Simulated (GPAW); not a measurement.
Crystal: ZrN.

```
CELL_PARAMETERS angstrom
0.00000 2.30000 2.30000
2.30000 0.00000 2.30000
2.30000 2.30000 0.00000
ATOMIC_POSITIONS crystal
Zr 0.50000 0.50000 0.50000
N 0.00000 0.00000 0.00000
```

```yaml
Program: GPAW 26.7.0
Task: relaxation of cell and atoms
Functional: RPBE
Dispersion: D3(BJ)
Potentials_or_basis: the program's PAW data sets (release 1.2.1) made for this functional
Cutoff: 800 eV
Basis: pw
k_mesh: 10 × 10 × 10
Occupations: fermi-dirac, width 0.05 eV
Spin: no spin polarisation
```

At the start: pressure -36.0 GPa; volume 12.17 Å³/atom.

Q: Where does the relaxation end?

A: Over 5 steps the energy falls by 188.5 meV/atom and the volume is 10.63 Å³/atom (-12.6 %); space group Fm-3m (No. 225, to 0.05 Å).

The path:
```tsv
step	energy change (eV)	largest force (eV/Å)	pressure (GPa)	volume (Å³)
1	0.0000	0.0000	-35.99	24.33
2	-0.2536	0.0000	-23.03	22.95
3	-0.3721	0.0000	4.65	20.99
4	-0.3771	0.0000	-0.38	21.29
5	-0.3770	0.0000	-0.01	21.26
```

Final structure:
```
Zr N
1.0
     0.00000    2.19888    2.19888
     2.19888    0.00000    2.19888
     2.19888    2.19888    0.00000
Zr N
1 1
Direct
  0.50000 0.50000 0.50000
  0.00000 0.00000 0.00000
```

Caveat: the real-space grid changes only in steps as the cell moves; the volume moved by -13 % from the deposited cell, more than functionals usually miss; pairwise dispersion overbinds metals, which lowers pressure and volume.

The RPBE+D3(BJ) cell relaxation behind this (2 atoms in its input) needed 92 s of wall time on one thread of Arm Neoverse V2. The host was shared with other jobs, which can slow a run.
